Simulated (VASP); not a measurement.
# TiH2 (I4/mmm) in VASP: a series of runs

Runs on TiH2. Level: PBE. Tasks: relaxation of cell and atoms.

All numbers are computed with VASP 6.6.1; they aren't measurements. Logs are shortened: lines on timing, memory, paths and dates and some standing lists are left out, and cuts for length are marked.

## (1) The structure

It takes space group I4/mmm (No. 139, tetragonal). The conventional cell has a = 3.193 Å, b = 3.193 Å, c = 4.267 Å, α = 90.00°, β = 90.00°, γ = 90.00°. Around Ti (site symmetry 4/mmm) lie 8 H at 1.92 Å. Around H (site symmetry -4m2) lie 4 Ti at 1.92 Å and 2 H at 2.13 Å.

## (2) Relaxation of cell and atoms, PBE

INCAR reads:

```
ALGO     = Normal         # electronic algorithm
EDIFF    = 1E-6           # SCF threshold, eV
EDIFFG   = -0.01          # ionic threshold
ENCUT    = 520            # plane-wave cutoff, eV
GGA      = PE             # functional
IBRION   = 2              # ionic algorithm
ISIF     = 3              # what is computed and relaxed
ISMEAR   = 0              # smearing method
LASPH    = True           # aspherical terms in the spheres
LCHARG   = False          # write CHGCAR
LREAL    = False          # projectors in reciprocal space
LWAVE    = False          # write WAVECAR
NELM     = 120            # most SCF steps
NSW      = 90             # ionic steps
PREC     = Accurate       # precision mode
SIGMA    = 0.1            # smearing width, eV
```

KPOINTS reads:

```
k-points
0
Gamma
  12 12 12
```

POSCAR reads:

```
TiH2
1.0
   -1.5965000000      1.5965000000      2.1335000000
    1.5965000000     -1.5965000000      2.1335000000
    1.5965000000      1.5965000000     -2.1335000000
Ti H
1 2
Direct
    0.0000000000      0.0000000000      0.0000000000
    0.7500000000      0.2500000000      0.5000000000
    0.2500000000      0.7500000000      0.5000000000
```

Potentials or basis: VASP PAW PBE potentials, release 64 (Ti_sv, H).

Command:

```sh
cat potpaw_PBE.64/Ti_sv/POTCAR potpaw_PBE.64/H/POTCAR > POTCAR
mpirun -np 1 vasp_std > vasp.out
```

OUTCAR:

```text
EDIFF = 1E-6
   EDIFFG = -0.01
   ENCUT = 520
   GGA = PE
   IBRION = 2
   ISIF = 3
   ISMEAR = 0
   LASPH = True
   LREAL = False
   NELM = 120
   NSW = 90
   PREC = Accurate

 ion  position               nearest neighbor table
   1  0.000  0.000  0.000-
   2  0.750  0.250  0.500-
   3  0.250  0.750  0.500-

  LATTYP: Found a body centered tetragonal cell.
 ALAT       =     3.1930000000
 C/A-ratio  =     1.3363607892

  Lattice vectors:

 A1 = (  -1.5965000000,   1.5965000000,   2.1335000000)
 A2 = (   1.5965000000,  -1.5965000000,   2.1335000000)
 A3 = (   1.5965000000,   1.5965000000,  -2.1335000000)

Analysis of symmetry for initial positions (statically):
=====================================================================
 Subroutine PRICEL returns:
 Original cell was already a primitive cell.

 Routine SETGRP: Setting up the symmetry group for a
 body centered tetragonal supercell.

 Subroutine GETGRP returns: Found 16 space group operations
 (whereof 16 operations were pure point group operations)
 out of a pool of 16 trial point group operations.

The static configuration has the point symmetry D_4h.

Analysis of symmetry for dynamics (positions and initial velocities):
=====================================================================
 Subroutine PRICEL returns:
 Original cell was already a primitive cell.

 Routine SETGRP: Setting up the symmetry group for a
 body centered tetragonal supercell.

 Subroutine GETGRP returns: Found 16 space group operations
 (whereof 16 operations were pure point group operations)
 out of a pool of 16 trial point group operations.

The dynamic configuration has the point symmetry D_4h.

 Subroutine INISYM returns: Found 16 space group operations
 (whereof 16 operations are pure point group operations),
 and found     1 'primitive' translations

----------------------------------------------------------------------------------------

                                     Primitive cell

  volume of cell :      21.7516

  direct lattice vectors                    reciprocal lattice vectors
    -1.596500000  1.596500000  2.133500000     0.000000000  0.313185092  0.234356691
     1.596500000 -1.596500000  2.133500000     0.313185092  0.000000000  0.234356691
     1.596500000  1.596500000 -2.133500000     0.313185092  0.313185092  0.000000000

  length of vectors
     3.106355863  3.106355863  3.106355863     0.391162320  0.391162320  0.442910605

  position of ions in fractional coordinates (direct lattice)
     0.000000000  0.000000000  0.000000000
     0.750000000  0.250000000  0.500000000
     0.250000000  0.750000000  0.500000000

[... 102 lines left out ...]
   GGA     = PE    functional components
   LHFCALC =     F    Hartree Fock is set to
   AEXX    =    0.0000 exact exchange contribution
   IVDW    =     0    specifies the selected vdW correction
   LEPSILON=     F    determine dielectric tensor
   LRPA    =     F    only Hartree local field effects (RPA)
 conjugate gradient relaxation of ions
 non-spin polarized calculation
 Gauss-broadening in eV      SIGMA  =   0.10
  energy-cutoff  :      520.00
  volume of cell :       21.75
 maximum number of plane-waves:       598
   NGX = 11   NGY = 11   NGZ = 11

--------------------------------------- Ionic step        1  -------------------------------------------

 number of electron      14.0000000 magnetization

 Free energy of the ion-electron system (eV)
  ---------------------------------------------------
  ext. energy  EPLUGINS =         0.00000000
  ---------------------------------------------------
  free energy    TOTEN  =       -16.08187714 eV

  energy without entropy =      -16.07560739  energy(sigma->0) =      -16.07874226

------------------------ aborting loop because EDIFF is reached ----------------------------------------

  FORCE on cell =-STRESS in cart. coord.  units (eV):
  Direction    XX          YY          ZZ          XY          YZ          ZX
  --------------------------------------------------------------------------------------
  -------------------------------------------------------------------------------------
  Total       -0.1242844     -0.1242844     -0.1851338      0.0000000      0.0000000      0.0000000
  in kB       -9.1545427     -9.1545427    -13.6365920      0.0000000      0.0000000      0.0000000
  external PRESSURE =     -10.6485591 kB  Pullay stress =       0.0000000 kB
[... 283 lines left out ...]
--------------------------------------- Ionic step        9  -------------------------------------------

 number of electron      13.9999998 magnetization

 Free energy of the ion-electron system (eV)
  ---------------------------------------------------
  ext. energy  EPLUGINS =         0.00000000
  ---------------------------------------------------
  free energy    TOTEN  =       -16.08264789 eV

  energy without entropy =      -16.07676744  energy(sigma->0) =      -16.07970767

 E-fermi :   7.8074     XC(G=0): -11.5706

 val. band max:        7.7823117118   @ k =  -0.0833  -0.4167   0.0833
 cond. band min:       7.8075552602   @ k =  -0.2500   0.1667  -0.0000
 fundamental gap:      0.0252435485
 Fermi energy:         7.8074438924

 k-point     1 :       0.0000    0.0000    0.0000
  band No.  band energies     occupation
      1     -49.4475      2.00000
      2     -25.5276      2.00000
      3     -25.5276      2.00000
      4     -25.5053      2.00000
      5      -2.7494      2.00000
      6       7.4512      2.00000
      7       7.4512      2.00000
      8       7.7644      1.45759
      9       8.3399      0.00000
     10       9.0564      0.00000
     11       9.5053      0.00000
[... 309 lines left out ...]
 k-point    24 :      -0.4167    0.1667   -0.0000
  band No.  band energies     occupation
      1     -49.3933      2.00000
      2     -25.8367      2.00000
      3     -25.6176      2.00000
      4     -25.5767      2.00000
      5       0.2031      2.00000
      6       2.8726      2.00000
      7       6.9963      2.00000
      8       8.3114      0.00000
      9       9.6168      0.00000
     10      10.0454      0.00000
     11      13.2113      0.00000

 [... further k-points ...]

------------------------ aborting loop because EDIFF is reached ----------------------------------------

  FORCE on cell =-STRESS in cart. coord.  units (eV):
  Direction    XX          YY          ZZ          XY          YZ          ZX
  --------------------------------------------------------------------------------------
  -------------------------------------------------------------------------------------
  Total        0.0162458      0.0162458     -0.0235081      0.0000000      0.0000000      0.0000000
  in kB        1.2064449      1.2064449     -1.7457528      0.0000000      0.0000000      0.0000000
  external PRESSURE =       0.2223790 kB  Pullay stress =       0.0000000 kB
[... 18 lines left out ...]
  FREE ENERGIE OF THE ION-ELECTRON SYSTEM (eV)
  ---------------------------------------------------
  free  energy   TOTEN  =       -16.0826478927 eV

  energy  without entropy=      -16.0767674409  energy(sigma->0) =      -16.07970767

 reached required accuracy - stopping structural energy minimisation
```

OSZICAR:

```text
N       E                     dE             d eps       ncg     rms          rms(c)
DAV:   1     0.920632254090E+02    0.92063E+02   -0.76885E+03  3586   0.148E+03
DAV:   2    -0.130872487732E+02   -0.10515E+03   -0.10250E+03  3667   0.343E+02
DAV:   3    -0.184493373544E+02   -0.53621E+01   -0.52926E+01  5347   0.814E+01
DAV:   4    -0.186074124697E+02   -0.15808E+00   -0.15776E+00  4455   0.118E+01
[... 59 lines left out ...]
DAV:   1    -0.160830926924E+02   -0.55921E-03   -0.31870E-02  3937   0.290E+00    0.173E-01
DAV:   2    -0.160827763564E+02    0.31634E-03   -0.11169E-03  3675   0.442E-01    0.877E-02
DAV:   3    -0.160826481345E+02    0.12822E-03   -0.18442E-04  4596   0.232E-01    0.853E-03
DAV:   4    -0.160826480243E+02    0.11013E-06   -0.20871E-05  3785   0.735E-02    0.394E-03
DAV:   5    -0.160826478927E+02    0.13161E-06   -0.70547E-07  2673   0.112E-02
   9 F= -.16082648E+02 E0= -.16079708E+02  d E =-.163427E-03
```

CONTCAR:

```text
TiH2
   1.00000000000000
    -1.5951822604269761    1.5951822604269761    2.1196527644363665
     1.5951822604269761   -1.5951822604269761    2.1196527644363665
     1.5951822604269761    1.5951822604269761   -2.1196527644363665
  Ti              H
     1     2
Direct
     0.0000000000000000    0.0000000000000000    0.0000000000000000
     0.7500000000000000    0.2500000000000000    0.5000000000000000
     0.2500000000000000    0.7500000000000000    0.5000000000000000

  0.00000000E+00  0.00000000E+00  0.00000000E+00
  0.00000000E+00  0.00000000E+00  0.00000000E+00
  0.00000000E+00  0.00000000E+00  0.00000000E+00
```

Run time: 49 s. Hardware: 1 thread of Intel Xeon 6975P-C (Granite Rapids), shared host; peak memory 0.17 GiB.

What came out:

```yaml
Free_energy: -16.0826 eV
Relaxed_volume: 7.19 Å³/atom
Relaxed_cell: a = 3.096 Å, b = 3.096 Å, c = 3.096 Å, α = 117.96°, β = 117.96°, γ = 93.57°
Space_group_after_relaxing_to_0.05_Å: I4/mmm (No. 139)
Energy_gained_by_relaxing: 0.3 meV/atom
Ionic_steps: 9
Pressure_after_relaxing: 0.0 GPa
Band_gap_on_the_k_mesh: none (metal or under the smearing width)
```

Stress tensor (GPa, compression positive):
```
 0.12  0.00  0.00
 0.00  0.12  0.00
 0.00  0.00 -0.17
```

Step by step:
```
step  energy change (eV)  largest force (eV/Å)  pressure (GPa)  volume (Å³)
   1              0.0000                0.0000           -1.06        21.75
   2             -0.0006                0.0000           -0.16        21.60
   3             -0.0006                0.0000            0.16        21.56
   4             -0.0006                0.0000            0.11        21.57
   5             -0.0006                0.0000            0.01        21.59
   6             -0.0006                0.0000           -0.01        21.58
   7             -0.0006                0.0000            0.00        21.58
   8             -0.0007                0.0000            0.02        21.58
   9             -0.0008                0.0000            0.02        21.57
```

Final structure:
```yaml
crystal:
  lattice:
    - [-1.59518, 1.59518, 2.11965]
    - [1.59518, -1.59518, 2.11965]
    - [1.59518, 1.59518, -2.11965]
  atoms:
    - { symbol: Ti, position: [0.00000, 0.00000, 0.00000] }
    - { symbol: H, position: [0.75000, 0.25000, 0.50000] }
    - { symbol: H, position: [0.25000, 0.75000, 0.50000] }
```

Levels at points of the mesh, in eV from the Fermi level:
```tsv
k point	band 5	band 6	band 7	band 8	band 9	band 10
(0.00, 0.00, 0.00)	-10.56	-0.36	-0.36	-0.04	0.53	1.25
(0.50, 0.00, 0.00)	-7.31	-5.18	-0.39	0.09	2.18	2.39
(0.50, 0.50, 0.00)	-5.76	-5.52	-3.04	2.23	2.37	2.56
(0.50, 0.50, 0.50)	-6.32	-4.66	-2.95	2.36	2.43	2.43
```

(Part 1 of 2 ends here.)
